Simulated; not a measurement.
# ScF3 (R32), zone-centre modes

These are results of DFT PBEsol, scalar-relativistic, plane waves, PAW, not measurements. The runs took a 420 eV cutoff, a Γ-centred 6×6×4 mesh and Gaussian smearing (0.05 eV). No spin polarisation.

The undisturbed cell (relaxed at this level; it needn't be the usual structure):

```
Sc F
1.0
     2.84207    1.64087    2.32213
    -2.84207    1.64087    2.32213
     0.00000   -6.56349    4.64426
Sc F
2 6
Cartesian
  0.0000 0.0000 0.0000
  0.0000 -3.2817 2.3221
  1.4206 -2.4605 3.4832
  1.4206 -5.7422 5.8053
  1.4206 2.4605 3.4832
  1.4206 -0.8213 5.8053
  -2.8411 0.0000 3.4832
  -2.8411 -3.2817 5.8053
```

Harmonic modes by finite displacements of 0.02 Å, without the LO–TO term. The cell doubles the primitive one, so its zone centre also holds the primitive cell's point q = (0, 0, 1/2).

(1) At this geometry, is the structure stable against these modes?

(2) List the wavenumbers in cm⁻¹.

Answers

(1) Yes: no mode is imaginary beyond 10 cm⁻¹, and only the three translations lie near zero.

(2) 0, 0, 0, 60, 60, 129, 130, 130, 137, 165, 165, 170, 171, 172, 192, 192, 192, 443, 445, 445, 447, 447, 447, 578.

Cost: 1 run of about 3.5 core-minutes, on Intel Xeon 6975P-C (Granite Rapids) (shared hosts).